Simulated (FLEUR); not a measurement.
# MoPt (P-6m2) in FLEUR: further runs, part 2 of 2

FLEUR MaX-R8.1 (later development tree).

### Step 3. Equation of state, SCAN, 14.67 Å³/atom (volume scaled by 0.94)

Changes to inp.xml since step 2:

```diff
@@ -6,3 +6,3 @@
    <calculationSetup>
-      <cutoffs Kmax="4.22" Gmax="13.1" GmaxXC="13.1" numbands="0"/>
+      <cutoffs Kmax="4.36" Gmax="13.5" GmaxXC="13.5" numbands="0"/>
       <scfLoop itmax="80" minDistance="0.0001" maxIterBroyd="30" imix="Anderson" alpha="0.05" precondParam="0.0" spinf="2.0" sdNocoIR="T"/>
@@ -27,3 +27,3 @@
       <xi:include xmlns:xi="http://www.w3.org/2001/XInclude" href="sym.xml"> </xi:include>
-      <bulkLattice scale="1.0">
+      <bulkLattice scale="0.9795861087">
          <bravaisMatrix>
@@ -37,3 +37,3 @@
       <species name="Platinum (Pt)" element="Pt" atomicNumber="78">
-         <mtSphere radius="2.47" gridPoints="817" logIncrement="0.016"/>
+         <mtSphere radius="2.39" gridPoints="817" logIncrement="0.016"/>
          <atomicCutoffs lmax="10" lnonsphr="10"/>
@@ -54,3 +54,3 @@
       <species name="Molybdenum (Mo)" element="Mo" atomicNumber="42">
-         <mtSphere radius="2.32" gridPoints="767" logIncrement="0.017"/>
+         <mtSphere radius="2.25" gridPoints="767" logIncrement="0.017"/>
          <atomicCutoffs lmax="9" lnonsphr="9"/>
```

Potentials or basis: all-electron, FLAPW.

On the command line:

```
$ inpgen -f crystal.txt -profile fastHighL
$ # inp.xml edited to the form shown
$ fleur_MPI
```

Run time: 91 s. Hardware: 1 thread of Arm Neoverse V2, shared host; peak memory 0.11 GiB.

The run converged. Its results:

```
Free energy                                           : -612147.6367 eV
Band gap on the k mesh                                : none (metal or under the smearing width)
Valence electrons inside the program's atomic spheres : Pt 16.26; Mo 11.43 (radii Pt 2.39, Mo 2.25 bohr)
```

Caveat: the meta-GGA is that of a development version, with a GGA for the radial functions and cores and without core tails.

### Step 4. Equation of state, SCAN, 14.98 Å³/atom (volume scaled by 0.96)

Changes to inp.xml since step 3:

```diff
@@ -27,3 +27,3 @@
       <xi:include xmlns:xi="http://www.w3.org/2001/XInclude" href="sym.xml"> </xi:include>
-      <bulkLattice scale="0.9795861087">
+      <bulkLattice scale="0.9864848297">
          <bravaisMatrix>
```

On the command line:

```
$ inpgen -f crystal.txt -profile fastHighL
$ # inp.xml edited to the form shown
$ fleur_MPI
```

It took 98 s on 1 thread of Arm Neoverse V2, shared host; peak memory 0.11 GiB.

Results (log left out):

* Free energy: -612147.6505 eV
* Band gap on the k mesh: none (metal or under the smearing width)
* Valence electrons inside the program's atomic spheres: Pt 16.22; Mo 11.39 (radii Pt 2.39, Mo 2.25 bohr)

Caveat: the meta-GGA is that of a development version, with a GGA for the radial functions and cores and without core tails.

### Step 5. Equation of state, SCAN, 15.61 Å³/atom

Changes to inp.xml since step 4:

```diff
@@ -27,3 +27,3 @@
       <xi:include xmlns:xi="http://www.w3.org/2001/XInclude" href="sym.xml"> </xi:include>
-      <bulkLattice scale="0.9864848297">
+      <bulkLattice scale="1.0000000000">
          <bravaisMatrix>
```

On the command line:

```
$ inpgen -f crystal.txt -profile fastHighL
$ # inp.xml edited to the form shown
$ fleur_MPI
```

It took 1.7 min on 1 thread of Arm Neoverse V2, shared host; peak memory 0.11 GiB.

Results (log left out):

```yaml
Free_energy: -612147.6070 eV
Band_gap_on_the_k_mesh: none (metal or under the smearing width)
Valence_electrons_inside_the_program's_atomic_spheres: Pt 16.16; Mo 11.33 (radii Pt 2.39, Mo 2.25 bohr)
```

Caveat: the meta-GGA is that of a development version, with a GGA for the radial functions and cores and without core tails.

### Step 6. Equation of state, SCAN, 16.23 Å³/atom (volume scaled by 1.04)

Changes to inp.xml since step 5:

```diff
@@ -27,3 +27,3 @@
       <xi:include xmlns:xi="http://www.w3.org/2001/XInclude" href="sym.xml"> </xi:include>
-      <bulkLattice scale="1.0000000000">
+      <bulkLattice scale="1.0131594038">
          <bravaisMatrix>
```

Potentials or basis: all-electron, FLAPW.

On the command line:

```
$ inpgen -f crystal.txt -profile fastHighL
$ # inp.xml edited to the form shown
$ fleur_MPI
```

It took 1.8 min on 1 thread of Arm Neoverse V2, shared host; peak memory 0.11 GiB.

It converged, with:

| Property | Result |
| --- | --- |
| Free energy | -612147.4860 eV |
| Band gap on the k mesh | none (metal or under the smearing width) |
| Valence electrons inside the program's atomic spheres | Pt 16.10; Mo 11.28 (radii Pt 2.39, Mo 2.25 bohr) |

Caveat: the meta-GGA is that of a development version, with a GGA for the radial functions and cores and without core tails.

### Step 7. Equation of state, SCAN, 16.54 Å³/atom (volume scaled by 1.06)

Changes to inp.xml since step 6:

```diff
@@ -27,3 +27,3 @@
       <xi:include xmlns:xi="http://www.w3.org/2001/XInclude" href="sym.xml"> </xi:include>
-      <bulkLattice scale="1.0131594038">
+      <bulkLattice scale="1.0196128224">
          <bravaisMatrix>
```

On the command line:

```
$ inpgen -f crystal.txt -profile fastHighL
$ # inp.xml edited to the form shown
$ fleur_MPI
```

Wall time 1.9 min (1 thread of Arm Neoverse V2, shared host); peak memory 0.11 GiB.

It converged, with:

```yaml
Free_energy: -612147.4018 eV
Band_gap_on_the_k_mesh: none (metal or under the smearing width)
Valence_electrons_inside_the_program's_atomic_spheres: Pt 16.08; Mo 11.25 (radii Pt 2.39, Mo 2.25 bohr)
```

Caveat: the meta-GGA is that of a development version, with a GGA for the radial functions and cores and without core tails.

### Step 8. Equation of state, SCAN

This step only gathers the single runs of the series.

Results:

```
Equilibrium volume                        : 14.99 Å³/atom
Bulk modulus at fixed shape and positions : 302 GPa
```

Energy against volume, from the lowest point:
```csv
volume (Å³/atom),energy (meV/atom)
14.669,6.91
14.981,0.00
15.605,21.74
16.230,82.26
16.542,124.36
```

Caveat: the meta-GGA is that of a development version, with a GGA for the radial functions and cores and without core tails; the cell was scaled at fixed shape and fractional positions, which overstates the stiffness of a crystal with free parameters, most of all of layers and chains. Spin-orbit coupling is left out, which matters for the levels of Pt.
